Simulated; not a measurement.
Wanted: the native input for a run.

```
Task                : band structure
Functional          : r2SCAN
Potentials or basis : all-electron LAPW, scalar-relativistic
Cutoff              : 459 eV (chosen from the basis error)
Basis error allowed : 0.002 eV/atom
k mesh              : 10 × 10 × 10
Occupations         : fermi-dirac, width 0.05 eV
Spin                : no spin polarisation
```

CuF2:

```
Cu F
1.0
    -1.86640    1.86640    5.96693
     1.86640   -1.86640    5.96693
     1.86640    1.86640   -5.96693
Cu F
1 2
Direct
  0.00000 0.00000 0.00000
  0.00000 0.50000 0.50000
  0.50000 0.00000 0.50000
```

The cell comes from a database or a generator and needn't be the stable form of this composition.

These files were run (other wordings do the same):

input.yaml

```yaml
crystal:
  lattice:
    - [-1.866399, 1.866399, 5.966931]
    - [1.866399, -1.866399, 5.966931]
    - [1.866399, 1.866399, -5.966931]
  atoms:
    - { symbol: Cu, position: [0.0, 0.0, 0.0] }
    - { symbol: F, position: [0.0, 0.5, 0.5] }
    - { symbol: F, position: [0.5, 0.0, 0.5] }
kpoints:
  mp_grid: { grid: [10, 10, 10] }
  band_path:
    path:
      - [0.0, 0.0, 0.0]
      - [-0.5, 0.5, 0.0]
      - [-0.5, 0.5, -0.0489189311]
      - [-0.2744594655, 0.2744594655, -0.2744594655]
      - [0.0, 0.0, 0.0]
      - [0.5, 0.5, -0.5]
      - [0.2744594655, 0.7255405345, -0.7255405345]
      - [0.0, 0.5, -0.5]
    npoints: 10
scf:
  occupations: { method: fermi_dirac, width: 0.05 }
hamiltonian:
  xc: r2scan
  pseudopotentials: { kind: all_electron, lapw: { basis_error: 0.002 } }
output:
  forces: true
  stress: true
  eigenvalues: true
```

Potentials or basis: all-electron LAPW, scalar-relativistic.

Launch:

```bash
$ dft run input.yaml --threads 2 --pin off --max-ram 8192MiB --backend cpu --events-out ev --progress --plain --runs-dir out
```

It gave:

The pressure is -1.2 GPa and the band gap along the path is none (metal or under the smearing width).

Caveat: an odd number of electrons without spin polarisation forces a metal; a magnetic or distorted state may lie lower; the run has no spin polarisation; semilocal functionals often make such compounds metallic where correlation or magnetic order opens a gap, which also shifts bond lengths.

It took 57 s on 2 threads of Arm Neoverse V2, on a shared host, peak memory 1.1 GiB.
